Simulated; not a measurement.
Computed with DFT PBE, scalar-relativistic, plane waves, PAW. All cells share a 420 eV cutoff and Γ-centred k meshes spaced at most about 0.3 Å⁻¹ (about 0.25 or finer for metals, 2π included). No spin polarisation in the final relaxations.

Temperature and zero-point effects are left out.

Compare these two cells of BPd2, each relaxed at this level.

1.

```yaml
crystal:
  lattice:
    - [-4.02121, 4.02121, 1.37059]
    - [4.02121, -4.02121, 1.37059]
    - [4.02121, 4.02121, -1.37059]
  atoms:
    - { symbol: B, position: [0.75000, 0.25000, 0.50000] }
    - { symbol: B, position: [0.00000, 0.00000, 0.00000] }
    - { symbol: Pd, position: [0.37500, 0.12500, 0.25000] }
    - { symbol: Pd, position: [0.87500, 0.12500, 0.75000] }
    - { symbol: Pd, position: [0.87500, 0.12500, 0.25000] }
    - { symbol: Pd, position: [0.87500, 0.62500, 0.75000] }
```

2.

```yaml
crystal:
  lattice:
    - [-2.04419, 2.04419, 2.72408]
    - [2.04419, -2.04419, 2.72408]
    - [2.04419, 2.04419, -2.72408]
  atoms:
    - { symbol: B, position: [0.00000, 0.00000, 0.00000] }
    - { symbol: Pd, position: [0.50000, 0.00000, 0.50000] }
    - { symbol: Pd, position: [0.00000, 0.50000, 0.50000] }
```

Question: Which form is favoured at zero pressure, and by what margin per atom?

Answer: Cell 1 is lower, by 71 meV/atom. Cell 1 has space group I4_1/amd (No. 141), 14.8 Å³/atom and no gap on its mesh; cell 2 has space group I4/mmm (No. 139), 15.2 Å³/atom and no gap. Counting B atoms around Pd (those within 1.25 times the shortest such distance or 1.15 times the sum of covalent radii, 1.27 where that leaves under three), cell 1 and cell 2 both have Pd 2. Even the lower one lies +0.27 eV/atom against the reference forms of the elements (uncorrected), so neither is stable at this level. Both come from invented guesses. A third cell relaxed alike, in Pnnm (a cell as deposited in COD), lies 0.54 eV/atom below the lower of the two.

Cells relaxed within their symmetry can be saddle points.

Timing: 3 of the runs behind this (PBE cell relaxation; inputs of 3 to 6 atoms) needed 94 s to 5.5 min of wall time each, on one thread of Arm Neoverse N1. Launch command: `dft run input.yaml --threads 1 --pin off --max-ram 2560MiB --backend cpu --events-out ev --progress --plain --runs-dir out`. The hosts were shared, so the times are rough. The program was a development build.
